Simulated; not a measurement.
What a change of settings does to a run on AgI

The cell is COD entry 1509386, as deposited and not checked against the literature; nothing was relaxed.

First run: DFT, PBEsol, PAW with the program's default frozen-core files, scalar-relativistic.

Command: `dft run input.yaml --threads 1 --pin off --max-ram 2048MiB --backend cpu --events-out ev --progress --plain --runs-dir out` The run took 3.6 s on 1 thread of Intel(R) Xeon(R) Platinum 8488C (Sapphire Rapids), on a shared host, peak memory 0.43 GiB.

```yaml
crystal:
  lattice:
    - [0.0, 3.0335, 3.0335]
    - [3.0335, 0.0, 3.0335]
    - [3.0335, 3.0335, 0.0]
  atoms:
    - { symbol: Ag, position: [0.0, 0.0, 0.0] }
    - { symbol: I, position: [0.5, 0.5, 0.5] }
kpoints:
  mp_grid: { grid: [8, 8, 8] }
  band_path:
    path:
      - [0.0, 0.0, 0.0]
      - [0.5, 0.0, 0.5]
      - [0.625, 0.25, 0.625]
      - [0.375, 0.375, 0.75]
      - [0.0, 0.0, 0.0]
      - [0.5, 0.5, 0.5]
      - [0.5, 0.25, 0.75]
      - [0.5, 0.0, 0.5]
    npoints: 5
scf:
  occupations: { method: fermi_dirac, width: 0.02 }
hamiltonian:
  xc: pbesol
  pseudopotentials: { kind: paw }
output:
  forces: true
  stress: true
  eigenvalues: true
  efg: { contact_densities: true }
```

Result: converged; pressure -1.71 GPa; gap on the k mesh 0.50 eV; 6 SCF iterations.

No spin–orbit coupling, which matters for the heavy atoms here.

The input is then changed:

```diff
@@ -8,5 +8,5 @@
     - { symbol: I, position: [0.5, 0.5, 0.5] }
 kpoints:
-  mp_grid: { grid: [8, 8, 8] }
+  mp_grid: { grid: [5, 5, 5] }
   band_path:
     path:
@@ -21,5 +21,6 @@
     npoints: 5
 scf:
-  occupations: { method: fermi_dirac, width: 0.02 }
+  occupations: { method: gaussian, width: 0.01 }
+  lower_state_search: light
 hamiltonian:
   xc: pbesol
```

Predict the outcome of the changed run.

It converged; energy at zero smearing +6.1 meV/atom from the first run; pressure -1.57 GPa; gap on the k mesh 0.97 eV (the mesh can miss the band edges); 6 SCF iterations.
